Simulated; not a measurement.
**Te2Pd (Merenskyite) under changes of volume**

One of the cells (24.111 Å³/atom); the others are scaled copies at fixed shape and fractional positions:

```xyz
3
Lattice="4.0365 0.0000 0.0000 -2.0183 3.4957 0.0000 0.0000 0.0000 5.1262" Properties=species:S:1:pos:R:3 pbc="T T T"
Te    2.0183    1.1652    3.8446
Te    0.0000    2.3305    1.2815
Pd    0.0000    0.0000    0.0000
```

| Quantity | Value |
| --- | --- |
| Program | unnamed code |
| Functional | PBE |
| Potentials or basis | built-in PAW |
| Cutoff | 420 eV (not typed: the program's choice for these potentials) |
| k mesh | 8 × 8 × 5 |
| Occupations | fermi-dirac, width 0.05 eV |
| Spin | no spin polarisation |

```tsv
volume (Å³/atom)	energy over the lowest point (meV/atom)	pressure (GPa)	largest force (eV/Å)
22.664	130.98	14.8	1.628
23.147	90.97	11.8	1.379
23.629	?	?	?
24.111	35.14	6.9	0.943
24.593	17.65	4.8	0.752
25.075	6.15	2.9	0.578
25.558	0.00	1.2	0.418
```

What does the run at 23.629 Å³/atom give?

Energy over the lowest point 59.31 meV/atom; pressure 9.2 GPa; largest force 1.151 eV/Å.

Worked out: A Birch-Murnaghan fit of order 3 (a polynomial in V^(-2/3)) to the other rows has its minimum at 25.93 Å³/atom, just outside them, with B0 = V·E''(V) = 79 GPa and B' = 4.7 at fixed shape and positions, which overstates the stiffness. It gives 59.33 meV/atom at 23.629 Å³/atom, against the run's 59.31, and -dE/dV = 9.2 GPa, against 9.2.

Energies are extrapolated to zero smearing.

Caveats: the cell's inner coordinates are idealised or old, which leaves forces on the atoms.

Cost: 7 timed runs behind this (PBE single point; inputs of 3 atoms) took 3.4 to 5.1 s of wall time each (median 4.6 s), on one thread of Intel Xeon at 2.3 GHz. Launch command: `dft run input.yaml --threads 1 --pin off --max-ram 3584MiB --backend cpu --events-out ev --progress --plain --runs-dir out`. The hosts were shared, and the program was a development build.
